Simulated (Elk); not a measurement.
**Compton profiles of Ca (P6_3/mmc)**

```
CELL_PARAMETERS angstrom
3.98000 0.00000 0.00000
-1.99000 3.44678 0.00000
0.00000 0.00000 6.52000
ATOMIC_POSITIONS crystal
Ca 0.33333 0.66667 0.25000
Ca 0.66667 0.33333 0.75000
```

Computed, not measured; unless marked otherwise by PBEsol, all-electron APW+lo in Elk 11.2.3 with local patches, scalar-relativistic. k mesh 8×8×4, Fermi-Dirac smearing of 0.027 eV, RKmax 7.5. Cell and positions are as listed in the database, not relaxed. The structure is one entry of a database and needn't be the stable phase.

The momentum density of the 20 electrons in bands (cores left out) is summed up to 8 bohr⁻¹ and integrated over planes: J(p) = ∬ ρ(p) d²p⊥, in electrons a cell per bohr⁻¹, impulse approximation, no correlation correction.

Problem. What are the directional profiles (Cartesian directions)?

Solution. 

```
p (bohr⁻¹)    J[x]    J[y]    J[z]
      0.00  10.279  10.551  10.540
      0.25   9.510   9.265   9.226
      0.50   6.643   6.683   6.720
      0.75   4.889   4.915   4.940
      1.00   3.809   3.779   3.772
      1.25   2.722   2.726   2.731
      1.50   1.867   1.880   1.879
      1.75   1.247   1.242   1.249
      2.00   0.808   0.809   0.806
      2.25   0.522   0.517   0.524
      2.50   0.339   0.348   0.346
      2.75   0.238   0.238   0.241
      3.00   0.183   0.179   0.177
      3.25   0.138   0.140   0.141
      3.50   0.117   0.118   0.118
      3.75   0.106   0.102   0.102
      4.00   0.089   0.090   0.091
```

Problem. How many electrons have |p| along the first direction under 4 bohr⁻¹?

Solution. Twice the area under J[x] is 19.16 (the cutoff trims the planes, and the coarse grid in p adds an error of a per cent or so) of 20; the rest lies at higher momentum, in the tails that orthogonality to the cores and any tightly bound shells give, or beyond the cutoff.

Known limits: the listed cell is idealised, measured hot or off later refinements; this read-out of Elk was held against a second program or published values on a few crystals only; momentum cutoff trims the tails of tight shells; anisotropy of a metal carries mesh noise.

Cost: the Elk run behind this (2 atoms in its input, one SCF iteration) needed 90 s of wall time on one thread of Arm Neoverse V2. The command was `OMP_NUM_THREADS=1 elk`. The host was shared with other jobs, which can slow a run.
